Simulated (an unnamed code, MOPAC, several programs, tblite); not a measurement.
Energy against volume for CaSnF₆ (R-3) from a database of computed structures, at fixed shape and fractional coordinates, computed by several methods (PBE and r2SCAN, where shown, with plane waves in the unnamed code); the cell shown is that of r2SCAN. With free coordinates or axes held, a curve is too stiff, and on another method's shape its minimum isn't the method's own volume. The symmetry is R-3 (No. 148, trigonal); a = 5.640 Å, c = 14.741 Å in the conventional setting, 16.92 Å³ an atom. Around Ca lie 6 F at 2.25 Å; around Sn lie 6 F at 1.97 Å; around F lie 1 Sn at 1.97 Å and 1 Ca at 2.25 Å. (Simulation; spin polarisation is off.) Energies count from each curve's lowest point; fits are third-order Birch-Murnaghan.

```xyz
8
Lattice="2.8198 1.6280 4.9137 -2.8198 1.6280 4.9137 0.0000 -3.2560 4.9137" Properties=species:S:1:pos:R:3 pbc="T T T"
Ca    0.0000    0.0000    0.0000
Sn    0.0000    0.0000    7.3706
F    -1.5798    0.2874    6.2287
F     1.0388    1.2245    6.2287
F    -0.5410    1.5119    8.5125
F    -1.0388   -1.2245    8.5125
F     1.5798   -0.2874    8.5125
F     0.5410   -1.5119    6.2287
```

Question: r2SCAN, on the shape of its own relaxed cell, gives

| V (Å³/atom) | E (meV/atom) |
| --- | --- |
| 15.903 | 19.76 |
| 16.410 | 4.72 |
| 16.918 | 0.00 |
| 17.425 | 3.99 |
| 17.933 | 15.36 |

What equilibrium volume and bulk modulus follow?

Answer: V₀ = 16.92 Å³ an atom and B₀ = 91 GPa.

Question: PM7 (MOPAC), on the shape of the cell shown, as a cluster of 96 atoms at the zone centre, gives

| V (Å³/atom) | E (meV/atom) |
| --- | --- |
| 14.888 | 101.05 |
| 15.903 | 22.40 |
| 16.918 | 0.00 |
| 17.933 | 16.51 |
| 18.948 | 60.80 |

What equilibrium volume and bulk modulus follow?

Answer: V₀ = 16.93 Å³ an atom and B₀ = 102 GPa.

GFN1-xTB (tblite), on the shape of the cell shown, as a cluster of 96 atoms at the zone centre:
```tsv
V (Å³/atom)	E (meV/atom)
14.888	0.00
15.903	0.37
16.918	11.55
17.933	30.08
18.948	53.87
```
This method gives a far smaller gap than DFT, or none.
The lowest point is an end point, so the minimum isn't bracketed.

GFN2-xTB (tblite), on the shape of the cell shown, as a cluster of 96 atoms at the zone centre:
```csv
V (Å³/atom),E (meV/atom)
14.888,3.38
15.903,0.00
16.918,3.85
17.933,12.46
18.948,24.13
```
V₀ = 15.80 Å³ an atom and B₀ = 18 GPa.

light PBE (260 eV, its own mesh), on the shape of the cell shown:
```
V (Å³/atom)  E (meV/atom)
     15.564         76.13
     16.241         62.67
     16.918          0.00
     17.594         64.72
     18.271         49.63
     18.948         43.09
```
The points scatter about a smooth fit, as a low cutoff and a light mesh can make them, so no fit is quoted.

Spin-orbit coupling is left out.

Wall-clock times, where recorded: PBE single point in the unnamed code (6 runs, 8 atoms), 0.68 to 1 s each on 2 threads; r2SCAN single point in the unnamed code (5 runs, 8 atoms), 6.2 to 6.6 s each on 2 threads. They ran on Arm Neoverse V1. The hosts were shared, so the times are rough. The unnamed code was a development build.
